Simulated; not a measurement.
# HfB2 under changes of volume

One of the cells (9.905 Å³/atom); the others are scaled copies at fixed shape and fractional positions:

```
CELL_PARAMETERS angstrom
3.14000 0.00000 0.00000
-1.57000 2.71932 0.00000
0.00000 0.00000 3.48000
ATOMIC_POSITIONS crystal
Hf 0.00000 0.00000 0.00000
B 0.66667 0.33333 0.50000
B 0.33333 0.66667 0.50000
```

| Item | Value |
| --- | --- |
| Program | unnamed code |
| Functional | r2SCAN |
| Potentials or basis | all-electron LAPW, scalar-relativistic |
| Cutoff | 260 eV (chosen from the basis error) |
| Basis error allowed | 0.002 eV/atom |
| k mesh | 10 × 10 × 8 |
| Occupations | fermi-dirac, width 0.05 eV |
| Spin | no spin polarisation |

```tsv
volume (Å³/atom)	energy over the lowest point (meV/atom)	pressure (GPa)
9.311	?	?
9.509	11.95	10.7
9.707	2.49	4.7
9.905	0.00	-0.6
10.103	3.83	-5.5
10.301	13.39	-9.9
10.499	28.16	-13.9
```

Q: What does the run at 9.311 Å³/atom give?

A: Energy over the lowest point 29.05 meV/atom; pressure 17.2 GPa.

Worked out: A Birch-Murnaghan fit of order 3 (a polynomial in V^(-2/3)) to the other rows has its minimum at 9.88 Å³/atom with B0 = V·E''(V) = 258 GPa and B' = 3.9 at fixed shape and positions, which overstates the stiffness. It gives 29.10 meV/atom at 9.311 Å³/atom, against the run's 29.05, and -dE/dV = 17.2 GPa, against 17.2.

Energies are extrapolated to zero smearing.

The runs don't all hold the same shells in valence.

Timing: 7 timed runs behind this (r2SCAN single point; inputs of 3 atoms) took 7.2 to 8.8 s of wall time each (median 7.8 s), on 2 threads of Arm Neoverse V2. Launch command: `dft run input.yaml --threads 2 --pin off --max-ram 8192MiB --backend cpu --events-out ev --progress --plain --runs-dir out`. The hosts were shared, and the program was a development build.
